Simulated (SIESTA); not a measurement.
Runs of SIESTA 5.4.2 on AgAu. The cell holds a slab with vacuum, 6 atoms: a = 2.915 Å, b = 2.915 Å, c = 26.827 Å, α = 90.00°, β = 90.00°, γ = 120.00°. 

```tsv
potentials or basis	gap on the mesh (eV)	largest force (eV/Å)
SPMS 1.0 (PBE files) or PseudoDojo by element, DZP (energy shift 0.003 Ry; two zetas on semicore shells)	none	0.15
unnamed code (PBE files), DZP (energy shift 0.003 Ry; two zetas on semicore shells)	none	0.22
PseudoDojo 0.5 standard (PBE files), DZP (energy shift 0.003 Ry; two zetas on semicore shells)	none	0.20
PseudoDojo 0.4 stringent (PBE files), DZP (energy shift 0.003 Ry; two zetas on semicore shells)	none	0.20
SG15 1.2 (PBE files) or PseudoDojo by element, DZP (energy shift 0.003 Ry; two zetas on semicore shells)	none	(a)
PseudoDojo 0.4 standard (PBE files), DZP (energy shift 0.003 Ry; two zetas on semicore shells)	none	0.20
```

Alike in all rows: task single point; level PBE; no spin polarisation; cell as given; k mesh 10 × 10 × 1; smearing fermi-dirac 0.05 eV; grid cutoff 800 Ry; energy shift 0.003 Ry.

**Question.** Estimate the missing entries.

**Answer.** (a) 0.11.

Caveats: the basis of atomic orbitals isn't converged, which shifts pressures, moduli and gaps; the valence orbitals were made in a potential fitted to the semicore shell under them, which widens gaps by tenths of an eV or more (some runs).

A k mesh can miss the band edges, and the runs leave out spin-orbit coupling on Ag, Au.

A gap of «none» marks a metal or a gap under the smearing width.

Cost: 6 timed runs behind this (PBE single point; inputs of 6 atoms) took 76 s to 2.2 min of wall time each (median 2 min), on one thread of Arm Neoverse V2. Launch command of the longest: `siesta AgAu.fdf > AgAu.out 2>&1`. The hosts were shared, so the times are rough.
